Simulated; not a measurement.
# Could ZnSe exist in this structure?

Plane-wave DFT with scalar-relativistic PAW potentials. The crystal relaxes under PBE to F-43m with a = 5.732 Å, 23.54 Å³/atom. No spin polarisation.

```yaml
crystal:
  lattice:
    - [0.00000, 2.86592, 2.86592]
    - [2.86592, 0.00000, 2.86592]
    - [2.86592, 2.86592, 0.00000]
  atoms:
    - { symbol: Zn, position: [0.00000, 0.00000, 0.00000] }
    - { symbol: Se, position: [0.75000, 0.75000, 0.75000] }
```

Q: Test it against the elements, against displacements at the zone centre and against strain.

A:
- Energy over the elements: -0.713 eV/atom (PBE, standard states in the same functional, gases uncorrected)
- Optical modes at Γ: all 3 real, at 209 cm⁻¹ (PBEsol, without the LO-TO term)
- Least eigenvalue of the elastic tensor: 36 GPa (PBEsol)

It passes all three tests. So it is a local minimum against everything tried and bound against the elements. Modes at other wave vectors, other structures and decomposition into other compounds weren't tested here. The modes and the tensor belong to cells relaxed at their own level (22.34 Å³/atom for the tensor), not to the cell shown; modes and shear constants soften as a cell grows, so the larger cell shown may fail a test that the smaller one passes.

Time and hardware: 7 timed runs behind this needed 0.83 s to 9.2 min of wall time each (median 9.8 s), on 1 to 4 threads of Arm Neoverse V1 (where recorded). For example: PBE cell relaxation (2 atoms), 6 s on 2 threads; PBEsol phonon run, 9.2 min on one thread. Each time covers all that its run computed. Some hosts were shared, and the program was a development build.
